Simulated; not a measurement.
**Epitaxial strain in TiC: moduli and critical thickness**

Method: DFT r2SCAN, scalar-relativistic, plane waves, PAW. Run with 500 eV cutoff, 18×18×12 k-mesh, Gaussian smearing of 0.10 eV, no spin polarisation.

Reference structure (relaxed):

```
CELL_PARAMETERS angstrom
2.16391 2.16391 0.00000
-2.16391 2.16391 0.00000
0.00000 0.00000 4.32783
ATOMIC_POSITIONS crystal
Ti 0.00000 0.00000 0.00000
Ti 0.50000 0.50000 0.50000
C 0.50000 0.50000 0.00000
C 0.00000 0.00000 0.50000
```

The a-b plane is strained alike in both directions, as on a substrate, while c and the atoms relax within the symmetry that the strain leaves. Stress is positive in compression; energies are free energies at the smearing used, per atom. In a metal the modulus and the response of c depend on the k mesh and the smearing, and in simple metals such as Al they can be off by tens of per cent.

```
strain (%) c (Å)  σ in plane (GPa)  ΔE (meV/atom)
      -6.0  4.4702             50.78         167.90
      -4.0  4.4205             29.98          69.21
      -2.0  4.3727             13.28          16.12
      +0.0  4.3278              0.02           0.00
      +2.0  4.2870            -10.60          13.96
      +4.0  4.2513            -19.00          52.44
```

**Question.** Get the biaxial modulus twice, from the stresses and from the energies of the innermost pair.

**Answer.** From stress: M = −Δσ/Δε = (13.28 − (-10.60)) / 0.040 = 597 GPa. Two in-plane directions each store σε/2, so the energy density is Mε²: M = (mean ΔE)/(V ε²) = 15.04 meV / (10.133 Å³ × 0.020²) × 0.16022 GPa Å³/meV = 595 GPa. The two agree.

**Question.** How well does Mε², with M from the stresses, predict the outermost points?

**Answer.** 135.9 meV predicted against 167.9 computed at -6.0 %; 60.4 meV predicted against 52.4 computed at +4.0 %. Compression costs more than stretching, the usual sign of bonds that stiffen as they shorten.

**Question.** How does c respond, and up to what thickness can a film with 1 % or 2 % misfit stay coherent on a thick substrate?

**Answer.** c answers with ε_c = −0.49 ε. In an isotropic solid that ratio is 2ν/(1 − ν), so ν = r/(2 + r) = 0.20. A film of thickness h stores Mε²h per area, 59.7 mJ/m² per nm at 1 %. The Matthews–Blakeslee balance for pure edge misfit dislocations, h = b/(8πf(1 + ν)) × (ln(h/b) + 1), with b taken as the in-plane vector a = 3.06 Å, solved by iteration, gives 3.5 nm at f = 1 % and 1.2 nm at 2 %. This is an isotropic estimate in which the moduli cancel; the real Burgers vector, glide system, anisotropy and slow kinetics can shift it by a factor of a few, mostly upward.

TiC resists in-plane strain strongly, and its stiffness falls steadily from compression to tension. The close match between the two moduli shows that stresses and energies are consistent, not that the response is harmonic: taking points symmetric about zero cancels the leading anharmonic term, which is still visible in the unequal energies at -2.0 and +2.0 %.

The stiffness comes from directional Ti 3d–C 2p bonds along the cube axes. The valence electrons of this carbide largely fill the bonding states and leave the antibonding ones nearly empty. Compression steepens the short-range repulsion, while stretching reduces the p–d overlap, which accounts for the asymmetry. The modest response of c fits the same picture, since strain along one cube axis couples only weakly to the others. That coupling also weakens steadily towards tension, so a single Poisson ratio describes only small strains. Because the cell and its symmetry restrict the possible distortions, the smooth curves do not show that the strained films are stable against shear or longer-wavelength phonons.

Wall-clock times with 4 atoms in the input, where recorded: r2SCAN single point, 63 s on one thread of AMD EPYC 7R43 (Zen 3); r2SCAN cell relaxation (5 runs), 4.2 to 6.6 min each on one thread of Intel Xeon at 2.5 GHz (Skylake/Cascade Lake). Launch command: `dft run input.yaml --threads 1 --pin off --max-ram 2560MiB --backend cpu --events-out ev --progress --plain --runs-dir out`. The times give a sense of scale, and aren't a controlled comparison. The hosts were shared, and the program was a development build.
